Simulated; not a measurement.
MgO2:

```
Mg O
1.0
     1.60476    0.92651    3.49398
    -1.60476    0.92651    3.49398
     0.00000   -1.85302    3.49398
Mg O
1 2
Direct
  0.00000 0.00000 0.00000
  0.57121 0.57121 0.57121
  0.42879 0.42879 0.42879
```

The cell comes from a database or a generator and needn't be the stable form of this composition.

```yaml
Program: an electronic-structure code
Task: single point
Functional: PBEsol
Potentials_or_basis: all-electron LAPW, scalar-relativistic
Cutoff: 599 eV (chosen from the basis error)
Basis_error_allowed: 0.001 eV/atom
k_mesh: 10 × 10 × 10
Occupations: fermi-dirac, width 0.05 eV
Spin: no spin polarisation
```

On this cell: pressure -4.8 GPa; largest force 0.299 eV/Å; band gap on the k mesh 2.24 eV, direct.

The same run follows on a disturbed copy (atoms moved at random, drawn with an rms of 0.05 Å):

```xyz
3
Lattice="1.6048 0.9265 3.4940 -1.6048 0.9265 3.4940 0.0000 -1.8530 3.4940" Properties=species:S:1:pos:R:3 pbc="T T T"
Mg    0.0231    0.0136    0.0153
O     0.0130    0.0371    5.9934
O     0.0080   -0.0158    4.5147
```

Q: What changes?

A: The energy moves by +0.9 meV/atom; pressure -4.5 GPa; largest force 0.167 eV/Å; band gap on the k mesh 2.27 eV, direct.

Forces in eV/Å, atoms in the order of the input:
```
Mg  -0.082 -0.024 -0.017
O    0.029 -0.134  0.025
O    0.052  0.158 -0.008
```

Stress tensor (GPa, compression positive):
```
-5.05 -0.09  0.04
-0.09 -3.17  0.62
 0.04  0.62 -5.14
```

A k mesh can miss the band edges.

Run times: of two timed runs behind this (PBEsol single point; inputs of 3 atoms), the shorter needed 21 s of wall time and the longer 3 min, on 2 threads of Arm Neoverse V1. Launch command: `dft run input.yaml --threads 2 --pin off --max-ram 8192MiB --backend cpu --events-out ev --progress --plain --runs-dir out`. The hosts were shared, and the program was a development build.
